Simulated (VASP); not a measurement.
# ZrN: convergence, phonons at the zone centre

ZrN, Fm-3m (no. 225), 2 atoms in the cell. PBE, zone-centre phonons; PAW potentials Zr_sv, N (PBE set). VASP 6.6.1.

Wanted: optical modes within 5 cm⁻¹.

Geometry: relaxed with this functional.

POSCAR:
```
ZrN
1.0
    0.0000000000      2.2978655427      2.2978655427
    2.2978655427      0.0000000000      2.2978655427
    2.2978655427      2.2978655427      0.0000000000
Zr N
1 1
Direct
    0.5000000000      0.5000000000      0.5000000000
    0.0000000000      0.0000000000      0.0000000000
```

The series start from Plane-wave cutoff (eV): 520; k mesh: 12x12x12; Smearing width (eV): 0.2; SCF threshold (eV): 1e-7; Precision mode: Accurate; Method: finite differences with symmetry (IBRION 6, NFREE 2, POTIM 0.015); Projectors in real space: False; Electronic algorithm: Normal; Extra support grid: no. Each series keeps the choices made before it, and each single choice may use up half of a tolerance.

## Plane-wave cutoff (eV)

| Plane-wave cutoff (eV) | Optical modes, largest deviation (cm⁻¹) | SCF iterations | Time (s) |
|---|---|---|---|
| 320 | 6.9 | 39 | 22 |
| 400 | 0.9 | 41 | 32 |
| 460 | 0.2 | 41 | 33 |
| 520 | 0.3 | 41 | 34 |
| 600 | 0.0 | 41 | 55 |
| 720 (reference) | 0.0 | 41 | 57 |

## k mesh

| k mesh | Optical modes, largest deviation (cm⁻¹) | SCF iterations | Time (s) |
|---|---|---|---|
| 4x4x4 | 0.5 | 39 | 7.0 |
| 6x6x6 | 4.9 | 40 | 9.8 |
| 8x8x8 | 2.2 | 40 | 15 |
| 10x10x10 | 7.0 | 40 | 22 |
| 12x12x12 | 6.2 | 41 | 32 |
| 14x14x14 (reference) | 0.0 | 40 | 44 |

## Smearing width (eV)

| Smearing width (eV) | Optical modes, largest deviation (cm⁻¹) | SCF iterations | Time (s) |
|---|---|---|---|
| 0.2 | 0.0 | 40 | 44 |
| 0.1 | 1.9 | 40 | 47 |
| 0.05 | 8.4 | 39 | 44 |
| 0.3 | 0.5 | 40 | 48 |

## SCF threshold (eV)

| SCF threshold (eV) | Optical modes, largest deviation (cm⁻¹) | SCF iterations | Time (s) |
|---|---|---|---|
| 0.0001 | 5.4 | 24 | 26 |
| 1e-5 | 2.3 | 30 | 34 |
| 1e-6 | 0.1 | 35 | 40 |
| 1e-7 | 0.2 | 40 | 44 |
| 1e-8 (reference) | 0.0 | 46 | 52 |

## Precision mode

| Precision mode | Optical modes, largest deviation (cm⁻¹) | SCF iterations | Time (s) |
|---|---|---|---|
| Accurate | 0.0 | 30 | 34 |
| Normal | 0.1 | 30 | 16 |
| Single | 1.3 | 30 | 32 |

## Method

| Method | Optical modes, largest deviation (cm⁻¹) | SCF iterations | Time (s) |
|---|---|---|---|
| finite differences with symmetry (IBRION 6, NFREE 2, POTIM 0.015) | 0.0 | 30 | 16 |
| one displacement (NFREE 1) | 3.2 | 20 | 9.3 |
| four displacements (NFREE 4) | 3.3 | 49 | 28 |
| POTIM 0.005 | 1.6 | 25 | 13 |
| POTIM 0.04 | 2.1 | 33 | 17 |
| perturbation theory (IBRION 8) | 1.9 | 31 | 24 |
| no symmetry (IBRION 5) | 0.9 | 68 | 40 |

## Projectors in real space

| Projectors in real space | Optical modes, largest deviation (cm⁻¹) | SCF iterations | Time (s) |
|---|---|---|---|
| False | 0.0 | 30 | 16 |
| Auto | 0.3 | 30 | 26 |

## Electronic algorithm

| Electronic algorithm | Optical modes, largest deviation (cm⁻¹) | SCF iterations | Time (s) |
|---|---|---|---|
| Normal | 0.0 | 30 | 16 |
| Fast | 1.3 | 43 | 21 |
| All | 3.1 | 62 | 30 |

## Extra support grid

| Extra support grid | Optical modes, largest deviation (cm⁻¹) | SCF iterations | Time (s) |
|---|---|---|---|
| no | 0.0 | 30 | 16 |
| yes | 0.0 | 30 | 16 |

## Question

The rows run from the loosest to the tightest (no order: smearing width, precision mode, method, projectors in real space, electronic algorithm, extra support grid). For each series: choose the loosest value from which every tighter one stays within half of the tolerance; where there is no order, keep the first row unless others stay within half of the tolerance and take at least 30 % less time, and then take the fastest.

## Answer

- Plane-wave cutoff (eV): 400
- k mesh: 14x14x14, the tightest run, since the next looser one is off by more than half of the tolerance (convergence isn't shown beyond it)
- Smearing width (eV): 0.2
- SCF threshold (eV): 1e-5
- Precision mode: Normal
- Method: finite differences with symmetry (IBRION 6, NFREE 2, POTIM 0.015)
- Projectors in real space: False
- Electronic algorithm: Normal
- Extra support grid: no

## All choices together

| Input | Optical modes, largest deviation (cm⁻¹) | Time (s) |
|---|---|---|
| program defaults, KSPACING-like mesh of 0.5 per A (naive) | 4.2 | 3.3 |
| chosen settings | 3.2 | 16 |
| reference settings throughout | 0.0 | 86 |

The chosen settings stay within the tolerance of the reference run, but the reference itself isn't shown to be converged in: k mesh.

Values of the reference run: Optical modes: 477.1, 477.1, 477.1 cm⁻¹.

## The input

INCAR:
```
PREC = Normal
ENCUT = 400
EDIFF = 1E-5
ISMEAR = 1
SIGMA = 0.2
LREAL = F
LASPH = T
ALGO = Normal
NELM = 120
LWAVE = F
LCHARG = F
GGA = PE
IBRION = 6
NFREE = 2
POTIM = 0.015
NSW = 1
ISIF = 2
KPAR = 2
ADDGRID = F
```

KPOINTS:
```
Automatic mesh
0
Gamma
  14 14 14
  0 0 0
```

Commands:
```
cat potpaw_PBE.64/Zr_sv/POTCAR potpaw_PBE.64/N/POTCAR > POTCAR
mpirun -np 2 vasp_std > vasp.out
```

The naive input happens to agree within the tolerance here, in 3.3 s.

The chosen input took VASP 6.6.1 16 s on 2 cores (AMD EPYC 9R45 (Zen 5)), a shared host.

## An input that fails: one k point for a small cell

It runs to its end, but against the unchanged starting input it is off by 3604.9 cm⁻¹ in the optical modes.

k mesh: 12 × 12 × 12 becomes 1 × 1 × 1.

Changes against the starting input:
```
- KPAR = 2
+ KPAR = 1
```
